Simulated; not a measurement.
# CsICl2: relaxation of cell and atoms

These are results of DFT, PBE, PAW with the program's default frozen-core files, scalar-relativistic, not measurements.

Command: `dft run input.yaml --threads 1 --pin off --max-ram 3072MiB --backend cpu --events-out ev --progress --plain --runs-dir out` The run took about 12 s on 1 thread of a shared machine.

```yaml
crystal:
  lattice:
    - [3.0984595915, 1.7888964792, 3.987563849]
    - [-3.0984595915, 1.7888964792, 3.987563849]
    - [0.0, -3.5777929585, 3.987563849]
  atoms:
    - { symbol: Cs, position: [0.0, 0.0, 0.0] }
    - { symbol: I, position: [0.5, 0.5, 0.5] }
    - { symbol: Cl, position: [0.2913, 0.2913, 0.2913] }
    - { symbol: Cl, position: [0.7087, 0.7087, 0.7087] }
kpoints:
  mp_grid: { grid: [5, 5, 5] }
scf:
  occupations: { method: fermi_dirac, width: 0.02 }
hamiltonian:
  xc: pbe
  pseudopotentials: { kind: paw }
output:
  forces: true
  stress: true
  efg: { contact_densities: true }
  write_density: true
  write_potential: true
  elf: true
  volumetric_format: npy
relax:
  f_tol: 0.005
  max_steps: 80
  cell: {}
```

Spin–orbit coupling is left out, though it moves levels of the heavy atoms by tenths of an eV or more.

The cell comes from COD entry 2106471, which wasn't checked; take it as a given geometry. The listed cell was then made from it by scaling, straining or moving an atom.

The cutoff is 420 eV; energies and pressures of the walk include the program's estimate of the Pulay term.

Each frame lists the cell vectors (Å), then Cartesian positions (Å) and forces (eV/Å). Free energies count from the first step, -15347.0211 eV.

The walk took 6 evaluations in all; steps that aren't listed are left out.

Step 1: E = 0.0 meV, P = 3.10 GPa

```
cell 3.0985 1.7889 3.9876 -3.0985 1.7889 3.9876 0.0000 -3.5778 3.9876
Cs    0.0000    0.0000    0.0000     0.000   0.000   0.000
I     0.0000    0.0000    5.9813     0.000   0.000   0.000
Cl    0.0000    0.0000    3.4847     0.000   0.000  -0.522
Cl    0.0000    0.0000    8.4780     0.000   0.000   0.522
```

Step 2: E = -129.5 meV, P = 0.66 GPa

```
cell 3.1746 1.8329 4.1151 -3.1746 1.8329 4.1151 0.0000 -3.6657 4.1151
Cs    0.0000    0.0000    0.0000     0.000   0.000   0.000
I     0.0000    0.0000    6.1726     0.000   0.000   0.000
Cl    0.0000    0.0000    3.5910     0.000   0.000   0.155
Cl    0.0000    0.0000    8.7542     0.000   0.000  -0.155
```

Step 3:

```
cell 3.2442 1.8731 4.1994 -3.2442 1.8731 4.1994 0.0000 -3.7461 4.1994
Cs    0.0000    0.0000    0.0000
I     0.0000    0.0000    6.2991
Cl    0.0000    0.0000    3.7309
Cl    0.0000    0.0000    8.8673
```

Step 4: E = -164.3 meV, P = 0.04 GPa

```
cell 3.2634 1.8841 4.2206 -3.2634 1.8841 4.2206 0.0000 -3.7683 4.2206
Cs    0.0000    0.0000    0.0000     0.000   0.000   0.000
I     0.0000    0.0000    6.3308     0.000   0.000   0.000
Cl    0.0000    0.0000    3.7585     0.000   0.000  -0.004
Cl    0.0000    0.0000    8.9032     0.000   0.000   0.004
```

Give the energy and forces of step 3.

E = -162.6 meV, P = 0.22 GPa
```
Cs    0.0000    0.0000    0.0000     0.000   0.000   0.000
I     0.0000    0.0000    6.2991     0.000   0.000   0.000
Cl    0.0000    0.0000    3.7309     0.000   0.000  -0.025
Cl    0.0000    0.0000    8.8673     0.000   0.000   0.025
```

How does the relaxation end?

It converges, with a = 6.535 Å, b = 6.535 Å, c = 12.679 Å, α = 90.00°, β = 90.00°, γ = 120.00° (conventional cell, space group R-3m). The last solve (on a basis chosen afresh for the final cell, so its energy is not quite comparable) gives E = -165.6 meV, P = 0.01 GPa:
```
cell 3.2677 1.8866 4.2263 -3.2677 1.8866 4.2263 0.0000 -3.7733 4.2263
Cs    0.0000    0.0000    0.0000     0.000   0.000   0.000
I     0.0000    0.0000    6.3395     0.000   0.000   0.000
Cl    0.0000    0.0000    3.7662     0.000   0.000   0.000
Cl    0.0000    0.0000    8.9128     0.000   0.000   0.000
```
